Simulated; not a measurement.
**How settings move the results for CuPd**

```
Cu Pd
1.0
     2.98800    0.00000    0.00000
     0.00000    2.98800    0.00000
     0.00000    0.00000    2.98800
Cu Pd
1 1
Direct
  0.00000 0.00000 0.00000
  0.50000 0.50000 0.50000
```

Atoms are numbered in the order listed.

The cell is COD entry 9008813, as deposited and not checked against the literature; nothing was relaxed.

Spin polarisation is left out, and whether a magnetic state lies lower isn't shown here.

All numbers below come from an electronic-structure code, DFT, PBE, PAW with the program's default frozen-core files, scalar-relativistic.

Numerical set-up: a Γ-centred 14×14×14 k mesh, Fermi–Dirac smearing of 0.03 eV, cutoff 420 eV, no spin polarisation. One setting is then changed at a time.

```csv
k mesh,free energy less the base's (meV/atom),P (GPa)
14×14×14 (base),0.0,4.41
4×4×4,71.2,?
7×7×7,4.7,?
10×10×10,-2.0,4.41
20×20×20,-0.2,4.41
```

Question: Fill in "P (GPa)" for the row "4×4×4".

Answer: 6.33.

Question: Fill in "P (GPa)" for the row "7×7×7".

Answer: 4.52.

Timing: 5 timed runs behind this (inputs of 2 atoms) took 1.5 to 11 s of wall time each (median 2.1 s), on one thread (processor not recorded). The program was a development build.
